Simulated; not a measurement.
ZnF2: the effect of strain

ZnF2:

```
Zn F
1.0
     4.70480   -0.09410    0.00000
    -0.09410    4.70480    0.00000
     0.00000    0.00000    3.13380
Zn F
2 4
Direct
  0.50000 0.50000 0.50000
  0.00000 0.00000 0.00000
  0.80240 0.19760 0.50000
  0.69760 0.69760 0.00000
  0.19760 0.80240 0.50000
  0.30240 0.30240 0.00000
```

Alike in all runs:

| Property | Result |
| --- | --- |
| Program | unnamed code |
| Task | band structure |
| Functional | PBE |
| Potentials or basis | built-in PAW |
| Cutoff | 420 eV (not typed: the program's choice for these potentials) |
| k mesh | 5 × 5 × 7 |
| Occupations | fermi-dirac, width 0.05 eV |
| Spin | no spin polarisation |
| Kind of strain | shear |
| Path | [["G", "X", "S", "R", "A", "Z", "G", "Y", "X1", "A1", "T", "Y"], ["Z", "T"]] |
| Points for each segment of the path | 14 |

Question: One run gave: largest force 0.02 eV/Å. Which strain did it use?
A. 0.04
B. 0
C. 0.02
D. 0.01
E. -0.01

Answer: B.

| strain | largest force (eV/Å) |
| --- | --- |
| -0.04 | 0.13 |
| -0.02 | 0.07 |
| -0.01 | 0.04 |
| 0 | 0.02 |
| 0.01 | 0.04 |
| 0.02 | 0.07 |
| 0.04 | 0.13 |

Run times: 7 timed runs behind this (PBE band structure; inputs of 6 atoms) took 7 to 14 s of wall time each (median 10 s), on 2 threads of AMD EPYC 7R43 (Zen 3). The hosts were shared, so the times are rough. The program was a development build.
